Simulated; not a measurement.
# Where the states of LaMnO$_{3}$ lie

```
La Mn O
1.0
     3.88000    0.00000    0.00000
     0.00000    3.88000    0.00000
     0.00000    0.00000    3.88000
La Mn O
1 1 3
Direct
  0.00000 0.00000 0.00000
  0.50000 0.50000 0.50000
  0.50000 0.50000 0.00000
  0.00000 0.50000 0.50000
  0.50000 0.00000 0.50000
```

The cell is COD entry 1542145, as deposited and not checked against the literature; nothing was relaxed. It is an old determination, and later ones may differ.

Semilocal functionals without U often leave such compounds metallic or with too small a gap, and the real magnetic order may differ.

The magnetic state is the one reached from the start moments; no search over orders was made, so it needn't be the ground state.

No spin–orbit coupling, which matters for the heavy atoms here.

The calculation used DFT, PBE, all-electron LAPW, scalar-relativistic.

Sampling and basis: a Γ-centred 8×8×8 k mesh, Fermi–Dirac smearing of 0.05 eV, basis error target 1 meV/atom, spin-polarised from start moments Mn2 4 μB, ending with a cell moment of 3.66 μB.

Which of the resolved shells contributes most within 0.3 eV of the Fermi level?

Mn 3d, with 74 % of all states there; O 2p follows with 13 %.

Where is the centre of the filled Mn 3d states between -14 eV and the top of the filled states?

-3.58 eV from the Fermi level.

Tabulate the density of states.

States per eV and cell, averaged over 0.6 eV, from -8.8 to 1.2 eV, with energies (bin centres) from the Fermi level; empty bins are left out. The partial columns, the largest 3 alone, are projections on Löwdin-orthogonalised atomic shells (those that the program's projection atoms carry: the occupied ones and, for some elements, an empty d or f shell; other empty shells have no column), summed over atoms of an element and both spins. Weights on diffuse s and p shells depend on that basis and aren't pure angular character.
```
E (eV)  spin-up  spin-down  O 2p  Mn 3d  La 4f
  -8.6     0.01       0.00  0.00   0.00   0.00
  -8.0     0.58       0.09  0.49   0.06   0.01
  -7.4     1.19       0.89  1.46   0.30   0.01
  -6.8     2.47       0.94  2.24   0.82   0.01
  -6.2     3.46       3.71  5.12   1.27   0.03
  -5.6     1.10       2.15  2.27   0.53   0.03
  -5.0     1.05       1.43  1.89   0.26   0.03
  -4.4     1.99       1.16  2.56   0.23   0.06
  -3.8     2.39       2.77  4.37   0.33   0.09
  -3.2     0.94       1.80  2.39   0.18   0.06
  -2.6     0.95       0.06  0.35   0.61   0.01
  -2.0     3.16       0.00  0.84   2.14   0.03
  -1.4     0.92       0.00  0.21   0.65   0.01
  -0.8     0.64       0.00  0.11   0.47   0.00
  -0.2     0.51       0.37  0.13   0.64   0.03
   0.4     0.52       1.16  0.22   1.15   0.16
   1.0     1.61       4.00  0.38   2.04   2.60
```

Run time: the run behind this (5 atoms in its input) took 80 s on 2 threads (processor not recorded). The program was a development build.
